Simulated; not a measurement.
# How much do the gradients of ZnB₂H₈ depend on the method?

Cell: a computed structure from the Materials Project (it need not be an observed phase), atoms as given.

```cif
data_ZnB2H8
_symmetry_space_group_name_H-M 'I4_122'
_symmetry_Int_Tables_number 98
_cell_length_a 6.9028
_cell_length_b 6.9028
_cell_length_c 11.9723
_cell_angle_alpha 90.000
_cell_angle_beta 90.000
_cell_angle_gamma 90.000
loop_
_atom_site_label
_atom_site_type_symbol
_atom_site_symmetry_multiplicity
_atom_site_Wyckoff_symbol
_atom_site_fract_x
_atom_site_fract_y
_atom_site_fract_z
Zn Zn 4 a 0.0000 0.5000 0.2500
B B 8 f 0.7500 0.4392 0.3750
H7 H 16 g 0.2494 0.4496 0.4555
H15 H 16 g 0.3904 0.6629 0.3614
```

One atom of each set is listed; the run and its k-mesh use a cell of 22 atoms with edges of 7.72, 7.72, 7.72 Å.

First run. The numbers come from a DFT calculation (PBE, plane waves and PAW, scalar-relativistic, 420 eV cutoff, Γ-centred 6×6×6 k-points, Fermi–Dirac smearing 0.02 eV).

```json
{"site": "Zn", "V_zz (10²¹ V/m²)": "1.53", "η": "0.74"}
{"site": "B", "V_zz (10²¹ V/m²)": "0.97", "η": "0.36"}
{"site": "H7", "V_zz (10²¹ V/m²)": "1.63", "η": "0.32"}
{"site": "H15", "V_zz (10²¹ V/m²)": "1.85", "η": "0.13"}
```

Second run. The same atoms and settings, except that the functional is r2SCAN and the cutoff is 500 eV.

(1) Given the first result, estimate the second.

## Answers

(1) 

| site | V_zz | η | change of V_zz |
| --- | --- | --- | --- |
| Zn | 1.66 | 0.63 | +0.13 |
| B | 0.93 | 0.39 | -0.04 |
| H7 | 1.63 | 0.33 | 0.00 |
| H15 | 1.84 | 0.13 | -0.01 |

The largest change of V_zz is on Zn, from 1.53 to 1.66. In per cent, |V_zz| changes by +8 on Zn, -4 on B, 0 on H (all sites that start above 0.5).

The lattice is static: at room temperature BH₄ may turn and average the couplings of its hydrogen.
For the second run: With these PAW files V_zz is typically within 2 to 3 % of all-electron values, but misses above 10 % occur on Zn.

Run times: of two timed runs behind this (inputs of 22 atoms), the shorter took 54 s of wall time and the longer 1.9 min, on one thread of Arm Neoverse V1. Launch command: `dft run input.yaml --threads 1 --pin off --max-ram 2560MiB --backend cpu --events-out ev --progress --plain --runs-dir out`. The hosts were shared, and the program was a development build.
